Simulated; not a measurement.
# How much do the gradients of CaZnGe₂O₆ depend on the method?

Cell: a computed structure from the Materials Project (it need not be an observed phase), taken as it stands.

Space group C2/c (No. 15); a = 10.3180, b = 9.1114, c = 5.5130 Å, β = 105.51°.

```csv
site,Wyckoff,site symmetry,x,y,z
Ca,4e,2,0.5000,0.1969,0.7500
Zn,4e,2,0.5000,0.5934,0.7500
Ge,8f,1,0.7157,0.9019,0.7745
O9,8f,1,0.6415,0.0299,0.5163
O13,8f,1,0.6362,0.2606,0.1548
O17,8f,1,0.8915,0.9073,0.8658
```

One atom of each set is listed; the run and its k-mesh use a cell of 20 atoms with edges of 6.88, 6.88, 5.51 Å.

First run. All values are calculated (DFT, PBE, plane waves and PAW, scalar-relativistic, 420 eV cutoff, Γ-centred 4×4×5 k-points, Fermi–Dirac smearing 0.02 eV), not measured.

```tsv
site	V_zz (10²¹ V/m²)	η
Ca	2.93	0.92
Zn	-1.19	0.22
Ge	-10.49	0.60
O9	10.15	0.59
O13	10.94	0.21
O17	10.04	0.28
```

Second run. The same atoms and settings, except that the functional is r2SCAN and the cutoff is 500 eV.

Question: What does the second run give?

Answer: 

```tsv
site	V_zz	η	change of V_zz
Ca	3.00	0.90	+0.07
Zn	-1.18	0.32	+0.01
Ge	-10.91	0.61	-0.42
O9	10.18	0.60	+0.03
O13	10.93	0.20	-0.01
O17	10.16	0.28	+0.12
```

The largest change of V_zz is on Ge, from -10.49 to -10.91. In per cent, |V_zz| changes by +2 on Ca, -1 on Zn, +4 on Ge, 0 to +1 on O (all sites that start above 0.5).

For the second run: At this cell the r2SCAN pressure is -6 GPa, so with r2SCAN the cell would shrink if it were relaxed. The entry's cell may itself be off. The largest force is 0.4 eV/Å, so the atoms aren't at the calculated equilibrium and relaxing them would move these values. With these PAW files V_zz is typically within 2 to 3 % of all-electron values, but misses above 10 % occur on Zn.

Of two timed runs behind this (inputs of 20 atoms), the shorter needed 61 s of wall time and the longer 2.2 min, on one thread of Arm Neoverse V2. Launch command: `dft run input.yaml --threads 1 --pin off --max-ram 2560MiB --backend cpu --events-out ev --progress --plain --runs-dir out`. The hosts were shared with other jobs. The program was a development build.
